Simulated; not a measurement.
**Ge₂Pt (Pnnm): electronic heat capacity and spin susceptibility from the density of states**

These are results of DFT PBEsol, scalar-relativistic, plane waves, PAW, not measurements.

Settings: cutoff 420 eV, Γ-centred mesh 6×6×12 on the computed 6-atom cell, Gaussian smearing of 0.10 eV; no spin polarisation.

Relaxed cell: Pnnm, a = 5.775 Å, b = 6.209 Å, c = 2.919 Å, α = 90.00°, β = 90.00°, γ = 90.00°, 6 atoms in the primitive cell. Whether it is the stable form of this composition wasn't checked.

The density of states at the Fermi level is 1.808 states/eV in the cell of 6 atoms (2 formula units; both spins, tetrahedra on a 9×9×18 mesh).

Problem. What Sommerfeld coefficient and Pauli susceptibility does this give?

Solution. Per formula unit N(E_F) = 0.904 states/eV. γ = (π²/3) k_B² N(E_F) N_A = 2.357 mJ/(mol K²) per state/eV, so γ = 2.1 mJ/(mol K²), a mole of formula units. χ_P = μ_B² N(E_F) N_A = 3.23×10⁻⁵ emu/mol per state/eV gives 2.9×10⁻⁵ emu/mol. This is the bare band result: a measured γ of the same phase is as a rule larger by a factor 1 + λ from phonons and spin fluctuations, the spin part of χ is larger by the Stoner factor, and a measured χ also holds orbital and core terms. N(E_F) at one energy is sensitive to the mesh where the density of states has sharp peaks.

Spin-orbit coupling is left out, which matters for the bands of heavy elements.

Cost: 1 run of about 3.2 core-minutes, on Arm Neoverse V2 (shared hosts).